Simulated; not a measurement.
The crystal of RuSe₂ (Pa-3), relaxed at this level, has 17.98 Å³/atom and a gap on the mesh of 0.29 eV:

Space group Pa-3 (No. 205). a = 5.998 Å, b = 5.998 Å, c = 5.998 Å, α = 90.00°, β = 90.00°, γ = 90.00°
| atom | site | symmetry | x | y | z |
| --- | --- | --- | --- | --- | --- |
| Ru | 4a | .-3. | 0.0000 | 0.0000 | 0.0000 |
| Se | 8c | .3. | 0.3791 | 0.3791 | 0.3791 |

From a supercell of 24 atoms with 16 Se sites, Se atoms were taken out at random (neutral cells). Vacancies this close interact, so the results aren't those of isolated ones. Each cell was relaxed without symmetry on coarser meshes and computed once more; the crystal stands on its own mesh of 6×6×6. Level of theory: DFT PBE, scalar-relativistic, plane waves, PAW.

Cutoff 420 eV; k points 5×5×5 on the computed 23-atom cell (Γ-centred); Gaussian smearing, width 0.10 eV; no spin polarisation.

The relaxation ran on 2×2×2 (shifted) and then 3×3×3 k points with a smearing of 0.1 eV, from sites shaken by 0.02 Å.

Question: What do the vacancies cost, and what do they do to volume and gap?

Answer: One draw a row:

```csv
atoms removed,"energy a vacancy, Se at its standard state (eV)",cell volume / perfect,gap on mesh (eV),P (GPa),largest force (eV/Å)
1,3.45,0.992,0.19,0.0,0.07
2,3.32,0.983,0.18,0.0,0.05
3,3.16,0.975,0.00,0.0,0.04
```

An odd mesh misses points on the zone edge, so a gap read on it can be too wide.

Cost: 6 runs of about 56 core-minutes in all (earlier runs that led there not counted), on Intel Xeon Platinum 8375C (Ice Lake) (shared hosts).